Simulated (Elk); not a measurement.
An Elk run on Mo with settings drawn from a wide range, so not all are converged; totals and levels move with the basis, and no second program has checked them. All numbers below come from DFT, PBE, all-electron APW+lo, Dirac cores, scalar-relativistic bands in Elk 11.2.3 with local patches. Elk's input is in atomic units.

Command: `OMP_NUM_THREADS=1 elk` The run took 8.2 s on 1 thread of Arm Neoverse V1, with other jobs on the host, peak memory 0.06 GiB.

```
tasks
  0
  110
  115
  21

xctype
  20

rgkmax
  5.5

gmaxvr
  18

lmaxapw
  10

lmaxo
  8

lmaxi
  3

nrmtscf
  1

nempty
  6

epspot
  1e-05

epsengy
  0.0001

maxscl
  100

swidth
  0.001

stype
  3

lradstp
  4

mixtype
  1

hmaxvr
  4

nxlo
  1

tforce
  .true.

sppath
  './'

avec
  -2.97287757066 2.97287757066 2.97287757066
  2.97287757066 -2.97287757066 2.97287757066
  2.97287757066 2.97287757066 -2.97287757066

atoms
  1
  'Mo.in'
  1
  0.000000000000 0.000000000000 0.000000000000   0.000 0.000 0.000

ngridk
  8 8 8

plot1d
  8 30
  0.0000000000 0.0000000000 0.0000000000
  0.5000000000 -0.5000000000 0.5000000000
  0.0000000000 -0.0000000000 0.5000000000
  0.0000000000 0.0000000000 0.0000000000
  0.2500000000 0.2500000000 0.2500000000
  0.5000000000 -0.5000000000 0.5000000000
  0.2500000000 0.2500000000 0.2500000000
  0.0000000000 -0.0000000000 0.5000000000
```

Muffin-tin radii in the species files: Mo 2.03 bohr.

The cell is the one relaxed in the Materials Project (mp-129), not relaxed further here; entries there can be hypothetical. The listed cell was then made from it by scaling, straining or moving an atom.

What does the run give?

It converged; total energy -4049.4626 Ha, charge error 0.0001 e; sphere charges Mo 38.46 e; gap none; Mo core levels 1s 19810.8, 2s 2795.5, 2p1/2 2571.5, 2p3/2 2464.9, 3s 473.9, 3p1/2 388.6, 3p3/2 371.1, 3d3/2 220.5, 3d5/2 217.2 eV below the Fermi level; 21 SCF iterations.
